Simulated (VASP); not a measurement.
Set up this calculation in VASP 6.6.1, as the native input.

| Quantity | Value |
| --- | --- |
| Task | relaxation of cell and atoms |
| Functional | PBE |
| Dispersion | D4 |
| Potentials or basis | VASP PAW PBE potentials, release 64 (Hg, S) |
| Cutoff | 600 eV |
| k mesh | 8 × 8 × 8 |
| Occupations | fermi-dirac, width 0.05 eV |
| Spin | no spin polarisation |
| Further INCAR settings | ALGO = Fast; EDIFF = 1e-06; IBRION = 2; EDIFFG = -0.02; NSW = 40; ISIF = 3 |

The structure of HgS lies in POSCAR:

```
HgS
1.0
    0.0000000000      2.9258500000      2.9258500000
    2.9258500000      0.0000000000      2.9258500000
    2.9258500000      2.9258500000      0.0000000000
Hg S
1 1
Direct
    0.0000000000      0.0000000000      0.0000000000
    0.7500000000      0.7500000000      0.7500000000
```

Measurements of this composition are mostly on another form, of space group No. 152.

One way to write it, as run:

INCAR

```
SYSTEM = HgS
PREC = Accurate
ENCUT = 600
EDIFF = 1E-6
ISMEAR = -1
SIGMA = 0.05
LREAL = .FALSE.
LASPH = .TRUE.
NELM = 80
ALGO = Fast
ISIF = 3
LWAVE = .FALSE.
LCHARG = .FALSE.
GGA = PE
IVDW = 13
IBRION = 2
NSW = 40
EDIFFG = -0.02
```

KPOINTS

```
regular mesh
0
G
  8 8 8
  0 0 0
```

Potentials or basis: VASP PAW PBE potentials, release 64 (Hg, S).

The run is started by

```sh
$ cat potpaw_PBE.64/Hg/POTCAR potpaw_PBE.64/S/POTCAR > POTCAR
$ mpirun -np 1 vasp_std > vasp.out
```

Results of the run:

- Relaxed volume: 26.01 Å³/atom
- Relaxed cell: a = 4.190 Å, b = 4.190 Å, c = 4.190 Å, α = 60.00°, β = 60.00°, γ = 60.00°
- Space group after relaxing (to 0.05 Å): F-43m (No. 216)
- Energy gained by relaxing: 6.8 meV/atom
- Ionic steps: 3
- Pressure after relaxing: 0.0 GPa
- Band gap on the k mesh: none (metal or under the smearing width)
- Dispersion energy per atom: -0.319 eV

Caveat: pairwise dispersion overbinds metals, which lowers pressure and volume.

It took 33 s on 1 thread of Intel(R) Xeon(R) Platinum 8488C (Sapphire Rapids), with other jobs on the host, peak memory 0.22 GiB.
